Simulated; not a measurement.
Structure: a 4-atom cell of Cd₂TeSe (P3m1) from a materials database, at its r2SCAN minimum. Space group P3m1 (No. 156), trigonal; a = 4.487 Å, c = 7.339 Å in the conventional setting, 32.00 Å³ an atom. Cd has 1 Se at 2.66 Å and 3 Te at 2.80 Å; Cd has 3 Se at 2.71 Å and 1 Te at 2.84 Å; Te has 4 Cd at 2.80–2.84 Å; Se has 4 Cd at 2.66–2.71 Å.

```cif
data_structure
_symmetry_space_group_name_H-M 'P3m1'
_symmetry_Int_Tables_number 156
_cell_length_a 4.4874
_cell_length_b 4.4874
_cell_length_c 7.3392
_cell_angle_alpha 90.000
_cell_angle_beta 90.000
_cell_angle_gamma 120.000
_cell_volume 127.99
loop_
_atom_site_label
_atom_site_type_symbol
_atom_site_symmetry_multiplicity
_atom_site_Wyckoff_symbol
_atom_site_fract_x
_atom_site_fract_y
_atom_site_fract_z
_atom_site_occupancy
Cd1 Cd 1 c 0.66667 0.33333 0.48355 1
Cd2 Cd 1 a 0.00000 0.00000 0.01510 1
Te1 Te 1 a 0.00000 0.00000 0.62780 1
Se1 Se 1 c 0.66667 0.33333 0.12155 1
```

3 runs of the program on this cell differ in the functional (and in the settings that go with it). Levels are in eV from each run's valence top; v1 is the last filled band, c1 the first empty one.

Run A, mean stress 0.0 GPa (compression positive):
```tsv
point	v4	v3	v2	v1	c1	c2
Γ	-1.29	-0.38	0.00	0.00	1.65	3.46
M	-3.07	-2.31	-1.67	-0.91	3.97	4.30
K	-3.47	-2.42	-2.09	-2.03	4.94	5.57
```

Run B, mean stress +0.1 GPa (compression positive):
```tsv
point	v4	v3	v2	v1	c1	c2
Γ	-1.26	-0.37	0.00	0.00	1.04	2.82
M	-2.99	-2.26	-1.63	-0.89	3.30	3.63
K	-3.38	-2.36	-2.04	-1.97	4.29	4.87
```

Run C, mean stress +1.2 GPa (compression positive):
```tsv
point	v4	v3	v2	v1	c1	c2
Γ	-1.14	-0.33	0.00	0.00	0.21	1.95
M	-2.77	-2.07	-1.52	-0.82	2.47	2.80
K	-3.12	-2.15	-1.91	-1.81	3.60	3.85
```

Question: Match the runs to PBE, HSE06, PBE0.

Answer: A is PBE0, B is HSE06, C is PBE. In order of the gap: PBE 0.21, HSE06 1.04, PBE0 1.65 eV.

(Simulation; spin polarisation is off.)

Spin-orbit coupling is left out, which matters wherever the heavy atoms make up the band edges.

The stress of a hybrid is loosely converged in these runs.

The meshes of the hybrids are coarse, so their gaps aren't converged to the digits shown.

Wall times with 4 atoms in the input: PBE band structure, 14 s; PBE relaxation, 23 s; r2SCAN relaxation, 52 s; HSE06 single point, 2.2 min; PBE0 single point, 2.3 min. They ran on 2 threads of Arm Neoverse V1 or Arm Neoverse V2. Launch command: `dft run input.yaml --threads 2 --pin off --max-ram 2211MiB --backend cpu --events-out ev --progress --plain --runs-dir out`. This isn't a like-for-like benchmark. The hosts were shared, so the times are rough. The program was a development build.
